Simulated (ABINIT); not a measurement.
BaAs2Pd2:

```
Ba Pd As
1.0
     4.37614    0.00000    0.00000
     0.00000    4.37614    0.00000
     0.00000    0.00000    5.78548
Ba Pd As
1 2 2
Direct
  0.00000 0.00000 0.00000
  0.00000 0.50000 0.50000
  0.50000 0.00000 0.50000
  0.50000 0.50000 0.27529
  0.50000 0.50000 0.72471
```

The cell is a database's computed one.

Base run:

* Program: ABINIT 10.8.3 (patched build)
* Functional: LDA
* Potentials or basis: JTH PAW LDA v2.0
* Cutoff: 626 eV
* k mesh: 5 × 5 × 4
* Occupations: fermi-dirac, width 0.05 eV
* Spin: no spin polarisation

Its results: band gap on the k mesh none (metal or under the smearing width); pressure -4.0 GPa; largest force 0.037 eV/Å.

Q: After a change of settings the same cell gave: band gap on the k mesh none (metal or under the smearing width); pressure -1.5 GPa; largest force 0.250 eV/Å. Which change was it?
A. k mesh from 5 × 5 × 4 to 2 × 2 × 2
B. functional from LDA to PBEsol; potentials or basis from JTH PAW LDA v2.0 to JTH PAW PBE v2.0
C. k mesh from 5 × 5 × 4 to 4 × 4 × 3

A: B.

Caveats: this set's barium file shifts pressures by 1.5 GPa and gaps by 0.1 eV against other sets; the PAW data sets were made with another functional, which shifts forces and pressure a little (some runs).

Runs at the PBE level aren't shown here.

Wall-clock times with 5 atoms in the input: LDA single point (3 runs), 52 s to 5 min each; PBEsol single point, 5 min. They ran on one thread of Arm Neoverse V1. Launch command: `abinit run.abi > log 2>&1`. The times give a sense of scale, and aren't a controlled comparison. The hosts were shared, so the times are rough.
